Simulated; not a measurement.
Crystal: MgTe.

```xyz
2
Lattice="0.0000 2.9724 2.9724 2.9724 0.0000 2.9724 2.9724 2.9724 0.0000" Properties=species:S:1:pos:R:3 pbc="T T T"
Te    2.9724    2.9724    2.9724
Mg    0.0000    0.0000    0.0000
```

The cell comes from a database or a generator and needn't be the stable form of this composition.

| Quantity | Value |
| --- | --- |
| Program | unnamed code |
| Task | relaxation of cell and atoms |
| Functional | BLYP |
| Potentials or basis | built-in PAW |
| Cutoff | 420 eV (not typed: the program's choice for these potentials) |
| k mesh | 8 × 8 × 8 |
| Occupations | fermi-dirac, width 0.05 eV |
| Spin | no spin polarisation |

At the start: volume 26.26 Å³/atom.

How do energy, volume and symmetry change on relaxing?

It ends after 5 steps and the volume is 28.00 Å³/atom (+6.6 %); space group Fm-3m (No. 225, to 0.05 Å).

The path:
| step | energy change (eV) | largest force (eV/Å) | volume (Å³) |
| --- | --- | --- | --- |
| 1 | 0.0000 | 0.0000 | 52.52 |
| 2 | -0.0282 | 0.0000 | 56.96 |
| 3 | -0.0303 | 0.0000 | 56.10 |
| 4 | -0.0303 | 0.0000 | 56.01 |
| 5 | -0.0307 | 0.0000 | 56.01 |

Final structure:
```
Te Mg
1.0
     0.00000    3.03669    3.03669
     3.03669    0.00000    3.03669
     3.03669    3.03669    0.00000
Te Mg
1 1
Direct
  0.50000 0.50000 0.50000
  0.00000 0.00000 0.00000
```

Caveat: the plane-wave basis is chosen anew once the cell has moved, so the energies of steps on either side of that aren't comparable; the PAW data sets come from PBE, with cores solved anew for the run's functional, which leaves a small shift of forces and pressure.

Cost: the BLYP cell relaxation behind this (2 atoms in its input) took 3.9 s (wall time) on 2 threads of Arm Neoverse V2, with a peak memory of 0.32 GiB. Launch command: `dft run input.yaml --threads 2 --pin off --max-ram 5632MiB --backend cpu --events-out ev --progress --plain --runs-dir out`. The host was shared with other jobs. The program was a development build.
